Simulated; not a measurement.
Ti3Nb:

```
CELL_PARAMETERS angstrom
4.13343 0.00000 0.00000
0.00000 4.13343 0.00000
0.00000 0.00000 4.13343
ATOMIC_POSITIONS crystal
Nb 0.00000 0.00000 0.00000
Ti 0.50000 0.50000 0.00000
Ti 0.50000 0.00000 0.50000
Ti 0.00000 0.50000 0.50000
```

The cell comes from a database or a generator and needn't be the stable form of this composition.

```yaml
Program: an electronic-structure code
Task: single point
Functional: PBEsol
Potentials_or_basis: built-in PAW
Cutoff: "420 eV (not typed: the program's choice for these potentials)"
k_mesh: 7 × 7 × 7
Occupations: fermi-dirac, width 0.05 eV
Spin: no spin polarisation
```

On this cell: pressure -5.0 GPa; largest force zero by symmetry; band gap on the k mesh none (metal or under the smearing width).

The same run follows on a disturbed copy (atoms moved at random, drawn with an rms of 0.05 Å):

```
Nb Ti
1.0
     4.13343    0.00000    0.00000
     0.00000    4.13343    0.00000
     0.00000    0.00000    4.13343
Nb Ti
1 3
Direct
  0.99038 0.01413 0.01245
  0.48880 0.49116 0.99892
  0.49914 0.99170 0.49499
  0.98744 0.50883 0.49886
```

Question: What does the disturbed cell give?

Answer: The energy (extrapolated to zero smearing) moves by +10.2 meV/atom; pressure -4.8 GPa; largest force 0.574 eV/Å; band gap on the k mesh none (metal or under the smearing width).

Forces on the atoms (eV/Å):
```
Nb   0.099 -0.382 -0.417
Ti  -0.006  0.294 -0.050
Ti  -0.228  0.171  0.271
Ti   0.136 -0.082  0.195
```

Stress tensor (GPa, compression positive):
```
-4.58 -0.03  0.02
-0.03 -4.66  0.04
 0.02  0.04 -5.11
```

Caveats: the PAW data sets come from PBE, with cores solved anew for the run's functional, which leaves a small shift of forces and pressure.

Cost: of two timed runs behind this (PBEsol single point; inputs of 4 atoms), the shorter took 4.2 s of wall time and the longer 27 s, on one thread of Intel Xeon at 2.3 GHz. Launch command: `dft run input.yaml --threads 1 --pin off --max-ram 3584MiB --backend cpu --events-out ev --progress --plain --runs-dir out`. The hosts were shared, and the program was a development build.
